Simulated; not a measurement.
The structure is an experimental refinement, used without relaxation.

LaGa₂: DFT, PBE, PAW with the program's default frozen-core files, scalar-relativistic.

```yaml
crystal:
  lattice:
    - [4.3092014419, 0.0, 0.0]
    - [-2.154600721, 3.7318779187, 0.0]
    - [0.0, 0.0, 4.4251]
  atoms:
    - { symbol: La, position: [0.0, 0.0, 0.0] }
    - { symbol: Ga, position: [0.6666666667, 0.3333333333, 0.5] }
    - { symbol: Ga, position: [0.3333333333, 0.6666666667, 0.5] }
kpoints:
  mp_grid: { grid: [11, 11, 9] }
  band_path:
    path:
      - [0.0, 0.0, 0.0]
      - [0.5, 0.0, 0.0]
      - [0.3333333333, 0.3333333333, 0.0]
      - [0.0, 0.0, 0.0]
      - [0.0, 0.0, 0.5]
      - [0.5, 0.0, 0.5]
      - [0.3333333333, 0.3333333333, 0.5]
      - [0.0, 0.0, 0.5]
      - [0.5, 0.0, 0.5]
    npoints: 8
scf:
  occupations: { method: fermi_dirac, width: 0.05 }
hamiltonian:
  xc: pbe
  pseudopotentials: { kind: paw }
output:
  forces: true
  stress: true
  eigenvalues: true
  efg: { contact_densities: true }
  populations: true
  bader: true
  dos: { projected: true, de: 0.2, e_range: [-14, 8] }
```

Output:

```
La: projections on atomic orbitals take those of the free atom [Kr 4d10] 4f0 5s2 5p6 5d1 6s2, of charge +0.00 (hamiltonian.pseudopotentials.projection_atoms); the dataset's partial waves leave at most 1.9e-5 of an orbital's norm unspanned inside its sphere
La: output.efg is read without spin–orbit coupling, which moves field gradients at and beside such atoms by some per cent and up to a factor of two; PAW files take it under magnetization.noncollinear and magnetization.spin_orbit
Engine: dft
Pseudopotentials: kind: paw
Pseudopotential: La, paw, valence charge 11, recommended cutoff 420 eV (normal)
Pseudopotential: Ga, paw, valence charge 13, recommended cutoff 420 eV (normal)
Functional definition: PBE
  parameter kappa = 0.804
  parameter beta = 0.06672455060314922
  exchange = pbe_x(kappa = kappa, mu = beta*pi^2/3)
  correlation = pbe_c(beta = beta)
Crystal: 3 atoms, lattice volume = 71.162 Å³
Basis set: ecut = 420 eV, 1425 PW (Γ), exchange–correlation on 60×60×60 points (8 copies of the dense FFT grid, shifted against one another)
Bands: 23, of which v1, the nominal top of the filled ones, is band 19 counted from 1 (18 counted from 0)
Symmetry: 24 space group operations
Space group: P6/mmm (ITA 191), of the structure as read, at distance tolerance 4.1e-5 Å
k-points: 80 of 1089
Non-local potential: La, projectors of the file, l = 0: 3, l = 1: 2, l = 2: 2, l = 3: 3
Non-local potential: Ga, projectors of the file, l = 0: 2, l = 1: 2, l = 2: 3, l = 3: 1
PAW form: soft (Blöchl's): semilocal exchange-correlation on the pseudo side does not see the compensation charge
PAW one-centre angular grid: La, 590 points (default); XC on 64 Gauss nodes
PAW one-centre angular grid: Ga, 590 points (default); XC on 64 Gauss nodes
Initial density: superposition of atomic densities (neutral atoms: chi_scale 0, normalization atom), corrected by the library's trained network
Initial wavefunctions: pseudopotential atomic-orbital guess
Functional: x = pbe(κ = 0.804, μ = 0.2195149727645171), c = pbe(β = 0.06672455060314922)
SCF iter   1: F=—  HF=-13818.244361 eV  |F-HF|=—  |Δ(HF+E_count)|=         —  Δρ=1.88e-3  dr2=6.07e-3  ethr=1.77e-3  ⟨swp⟩=5.3  Hψ=7442  notcnv=0
preconditioner: auto → Kerker (q_TF=auto, 2.447 Å⁻¹)  [metal: Δε(μ)=0.026 eV  Ē_g=13.535 eV  σ=0.050 eV  W_gap=0.13  n_scr=20 (ndim 8)  ℏωp=26.0 eV  f_vac=0.000  D(μ)=1.59/eV (n_scr^D=8)]
SCF iter   2: F=—  HF=-13818.242724 eV  |F-HF|=—  |Δ(HF+E_count)|=   1.64e-3  Δρ=1.31e-3  dr2=2.30e-3  ethr=1.64e-5  ⟨swp⟩=2.1  Hψ=3501  notcnv=0
SCF iter   3: F=—  HF=-13818.242451 eV  |F-HF|=—  |Δ(HF+E_count)|=   2.73e-4  Δρ=8.11e-4  dr2=4.95e-4  ethr=6.22e-6  ⟨swp⟩=2.0  Hψ=3058  notcnv=0
SCF iter   4: F=—  HF=-13818.242084 eV  |F-HF|=—  |Δ(HF+E_count)|=   3.67e-4  Δρ=2.00e-4  dr2=1.40e-5  ethr=1.34e-6  ⟨swp⟩=2.0  Hψ=3048  notcnv=0
SCF iter   5: F=—  HF=-13818.242096 eV  |F-HF|=—  |Δ(HF+E_count)|=   1.26e-5  Δρ=5.25e-5  dr2=1.57e-6  ethr=3.79e-8  ⟨swp⟩=2.0  Hψ=3200  notcnv=0
SCF iter   6: F=—  HF=-13818.242096 eV  |F-HF|=—  |Δ(HF+E_count)|=   3.87e-7  Δρ=1.55e-5  dr2=1.72e-7  ethr=4.25e-9  ⟨swp⟩=2.0  Hψ=3009  notcnv=0
SCF iter   7: F=-13818.242096 eV  HF=-13818.242096 eV  |F-HF|=1.01e-8  |Δ(HF+E_count)|=   1.28e-8  Δρ=3.18e-6  dr2=9.69e-9  ethr=2.70e-10  ⟨swp⟩=5.3  Hψ=8027  notcnv=0
SCF 1 converged in 7 iterations: F = -13818.242096 eV  dr2 = 9.69e-9
  greatest PAW one-centre occupation: 0.994 electrons in one spin orbital (limit 2), on the Ga atom at site 2 (counted from 0), in its partial waves of l = 2
NSCF: frozen V_eff on 65 k-points
SCF converged after 7 iterations
Free energy (F): -13818.242096 eV
Harris-Foulkes:  -13818.242096 eV  (|F-HF|=1.01e-8)
Internal energy: -13818.228874 eV  (E = F + TS)
E sigma→0 (E₀):  -13818.235485 eV
Entropy (-TS):   -0.013222 eV (-4.407 meV/atom)
Fermi energy:    10.505174 eV
--- Per-component energies (eV) ---
  E_band       = -87.855933
  E_kinetic    = 423.966596
  E_local      = -4382.454226  (includes V_loc(G=0)·N_el)
  E_nonlocal   = 939.453048
  E_hartree    = 2036.930332
  E_xc         = -278.980866
  E_vxc        = -265.397587  (∫ρ·V_xc dr)
  E_paw        = -9388.779010  (= ΣΔE_a)
  E_vpaw       = -877.287505  (= ΣTr[D̂ρ^β])
  E_aug_tail   = -0.000203  (compensation charges beyond the density's cutoff)
  E_ewald      = -3168.364545
  E_smearing   = -0.013222  (= −TS)
  E_closure    = -0.000000  (closes the sum)
  Σ components = -13818.242096   (vs F -13818.242096, Δ=0.00e0)
--- Forces (eV/Å), atoms counted from 1 ---
  atom   1  La     0.00000000     0.00000000     0.00000000
  atom   2  Ga     0.00000000     0.00000000     0.00000000
  atom   3  Ga    -0.00000000    -0.00000000     0.00000000
  max |Σ_I F_I| component: 3.70e-17 eV/Å
--- Stress (GPa, compression-positive) ---
        1.323384      -0.000000       0.000000
        0.000000       1.323384       0.000000
        0.000000       0.000000       1.181105
  P = ⅓ Tr σ = 1.2760 GPa (12.760 kbar)
--- PAW observables at the nuclei: V_zz in 10²¹ V/m², potentials from the cell's mean, atoms counted from 1 ---
  atom   1  La V_zz =    +3.773527   η = 0.0000   by run symmetry: allowed
            electrostatic potential = -9875.349481 V   contact ρ = 2247071.722492 e/Å³
  atom   2  Ga V_zz =    -0.319782   η = 0.0000   by run symmetry: allowed
            electrostatic potential = -4135.000942 V   contact ρ = 187423.267420 e/Å³
  atom   3  Ga V_zz =    -0.319782   η = 0.0000   by run symmetry: allowed
            electrostatic potential = -4135.000942 V   contact ρ = 187423.267420 e/Å³
--- Band table (eV; the first three rows and the last of 80) ---
  k-point 0: bands = ["-21.9783", "-5.7024", "-5.5255", "-5.5255", "-3.9733", "-3.9107", "-3.9107", "-3.8726", "-3.8726", "-3.7191", "-3.7191", "-3.6451", "-3.6451", "-3.5980", "1.5375", "9.8768", "9.8768", "10.2654", "10.4788", "10.9472", "12.3603", "12.3603", "12.5943"]
  k-point 1: bands = ["-21.9770", "-5.7412", "-5.5230", "-5.5230", "-3.9704", "-3.9107", "-3.9107", "-3.8733", "-3.8733", "-3.7242", "-3.7242", "-3.6402", "-3.6402", "-3.5970", "1.6507", "9.5235", "9.9528", "9.9528", "11.0160", "11.0392", "12.2997", "12.2997", "12.5841"]
  k-point 2: bands = ["-21.9738", "-5.8363", "-5.5165", "-5.5165", "-3.9636", "-3.9105", "-3.9105", "-3.8750", "-3.8750", "-3.7351", "-3.7351", "-3.6299", "-3.6299", "-3.5945", "1.9533", "8.5794", "10.1712", "10.1712", "11.2184", "11.6276", "12.0690", "12.0690", "12.5453"]
  k-point 79: bands = ["-21.9411", "-5.8684", "-5.7729", "-5.7143", "-4.1189", "-3.9772", "-3.9505", "-3.9124", "-3.7421", "-3.7172", "-3.6265", "-3.6137", "-3.6046", "-3.4549", "4.0083", "4.6299", "8.6523", "9.8457", "10.0156", "12.4621", "12.5001", "12.6023", "12.6191"]
--- Löwdin populations: 3 sites ---
  site symbol       q [e]
     0     La     10.4010
     1     Ga     13.2838
     2     Ga     13.2838
  spilling = 0.000846 (of n_electrons = 37.000000)
--- Bader charges: 3 sites ---
  site symbol  charge [e]  shift [e]
     0     La      1.3359     0.0000
     1     Ga     -0.6682     0.0000
     2     Ga     -0.6676     0.0000
  estimated error of the sums over rays = 5.2e-4 e
```

populations.tsv:

```
# site	symbol	l	j	q
# orbitals = lowdin
# n_electrons = 37.000000
# spilling = 0.000846
# projection_atom_La: [Kr 4d10] 4f0 5s2 5p6 5d1 6s2
0	La	0_5S	-	1.899061
0	La	0_6S	-	0.325776
0	La	1_5P	-	5.949258
0	La	2_5D	-	2.087105
0	La	3_4F	-	0.139845
1	Ga	0_4S	-	1.048872
1	Ga	1_4P	-	2.257684
1	Ga	2_3D	-	9.977266
2	Ga	0_4S	-	1.048872
2	Ga	1_4P	-	2.257684
2	Ga	2_3D	-	9.977266
```

bader_charges.tsv:

```
# site	symbol	x_ang	y_ang	z_ang	partial_charge_e	electrons	volume_ang3	relative_density_drop	shared_charge_e	partial_wave_shift_e
# quadrature_error_electrons = 5.2e-4
0	La	0.0000	0.0000	0.0000	1.33589	55.66411	24.77	-	1.33589	0.00000
1	Ga	2.1546	1.2440	2.2125	-0.66825	31.66825	23.20	-	-0.66825	0.00000
2	Ga	0.0000	2.4879	2.2125	-0.66764	31.66764	23.19	-	-0.66764	0.00000
```

The run behind this (3 atoms in its input) took 22 s (wall time) on one thread (processor not recorded). The program was a development build.
